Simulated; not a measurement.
## SrC2: strain energy, fitted

SrC2, C2/c, a = 6.955 Å, b = 4.368 Å, c = 7.727 Å, β = 107.5°. The structure is a COD entry; whether it is the stable form wasn't checked. The program: PBEsol, PAW, 420 eV, Γ-centred 4×6×4 mesh on 12 atoms, Gaussian smearing 0.02 eV; no spin polarisation. Series: strain along c alone, the other axes held, atoms relaxed; x is the strain in per cent. y is the free energy over the unstrained cell, V0 = 18.652 Å³/atom.

```tsv
x (%)	y (meV/atom)
-6.0	13.19
-4.0	5.72
-2.0	?
0.0	0.00
2.0	1.30
4.0	5.13
6.0	11.29
```

Q: Fit y = c2 x² + c3 x³ to the other rows, turn c2 into a modulus, and predict the missing energy.

A: Least squares on the rows shown. y = 0.3398 x² − 0.004417 x³. In eV per unit strain² c2 is 3.398; this is C33 with relaxed ions (E = ½ C33 V0 ε²): 2 × 3.398 × 160.2 / (18.652) = 58 GPa. At x = -2.0 the fit asked for gives 1.39 meV/atom. The run gave 1.40 meV/atom, so the fit is 0.01 meV/atom too low, within the rms miss on the fitted rows (0.02 meV/atom).

Cost: 14 of the runs behind this (inputs of 12 atoms) needed 21 s to 3.4 min of wall time each (median 2.4 min), on one thread of Arm Neoverse V1 or Intel Xeon Platinum 8259CL (Skylake/Cascade Lake). The hosts were shared, so the times are rough. The program was a development build.
